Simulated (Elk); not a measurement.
Runs of Elk 11.2.3 (patched build) on HgTe (Coloradoite). The structure is cubic, space group F-43m (No. 216). Conventional cell: a = 6.429 Å, b = 6.429 Å, c = 6.429 Å, α = 90.00°, β = 90.00°, γ = 90.00°. Hg (site symmetry -43m) has 4 Te at 2.78 Å as nearest neighbours. Te (site symmetry -43m) has 4 Hg at 2.78 Å as nearest neighbours. 

```csv
task,level,potentials or basis,spin,band path,tasks,muffin-tin radii,gmaxvr,lmaxapw,rgkmax,gap on the mesh (eV),V0 of scaled cells (Å³/atom),B0 (GPa)
single point,PBE,APW+lo,off,-,[0],"Te 2.37, Hg 2.56 bohr",14,9,8,none,-,-
single point,PBE,APW+lo converged,off,-,"[0, 33, 43, 53]","Te 2.37, Hg 2.56 bohr",20,10,10,none,-,-
equation of state,LDA,APW+lo converged,off,-,-,"Hg 2.56, Te 2.37 bohr",20,10,10,-,33.36,47
equation of state,PBEsol,APW+lo converged,off,-,-,"Te 2.37, Hg 2.56 bohr",20,10,10,-,(a),42
```

Alike in all rows: cell as given; k mesh 7 × 7 × 7; smearing fermi-dirac 0.05 eV.

Question: Fill in the values left out.

Answer: (a) 34.54.

A k mesh can miss the band edges, and the runs leave out spin-orbit coupling on Hg, Te.

A gap of «none» marks a metal or a gap under the smearing width.

Not every run made on this cell is shown here.

Time and hardware: 4 timed runs behind this (inputs of 2 atoms) took 8.7 s to 14 min of wall time each, on 2 to 4 threads of various Intel Xeon processors. The hosts were shared, so the times are rough.
